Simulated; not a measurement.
## CaCl2: excitons and shallow donors from band masses and screening

The calculation used DFT LDA, scalar-relativistic, plane waves, PAW.

Settings: cutoff 420 eV, Γ-centred mesh 4×4×6 on the computed 6-atom cell, Gaussian smearing of 0.02 eV; no spin polarisation.

Relaxed cell: Pnnm, a = 6.023 Å, b = 6.307 Å, c = 4.047 Å, α = 90.00°, β = 90.00°, γ = 90.00°, 6 atoms in the primitive cell.

The calculation gives a Kohn–Sham gap of 5.18 eV, an electron mass of 0.834 mₑ and a hole mass of 0.992 mₑ (harmonic means over x, y, z and over the bands degenerate at each edge), and ε∞ = 3.39 (independent particles, mean of the diagonal). Masses and screening differ among the axes, which the isotropic model averages.

Problem. Estimate the binding energy and radius of a Wannier–Mott exciton and of a shallow donor, and say whether the hydrogenic model can hold.

Solution. The reduced mass is μ = mₙmₕ/(mₙ + mₕ) = 0.453 mₑ, with mₙ and mₕ the band masses. With E_b = 13.606 eV × μ/ε² and a = 0.529 Å × ε/μ (μ in mₑ) the exciton has E_b = 536 meV and a = 4.0 Å. For a donor μ is the electron mass: 987 meV and 2.2 Å. The radius isn't large against the shortest lattice vector (4.05 Å), so the continuum picture is doubtful and the numbers are only a scale. In a polar crystal the ions screen too, so a state bound more weakly than an optical phonon feels the larger static constant, which lowers the energy and widens the orbit. The other way, the small Kohn–Sham gap and the missing local fields make ε∞ too large and the masses tend to be too light, which underbinds.

Run times: 4 of the runs behind this (inputs of 6 atoms) needed 16 s to 4 min of wall time each, on one thread of Arm Neoverse V1. Among them: LDA single point, 1.7 min. Launch command: `dft run input.yaml --threads 1 --pin off --max-ram 2560MiB --backend cpu --events-out ev --progress --plain --runs-dir out`. The hosts were shared with other jobs. The program was a development build.
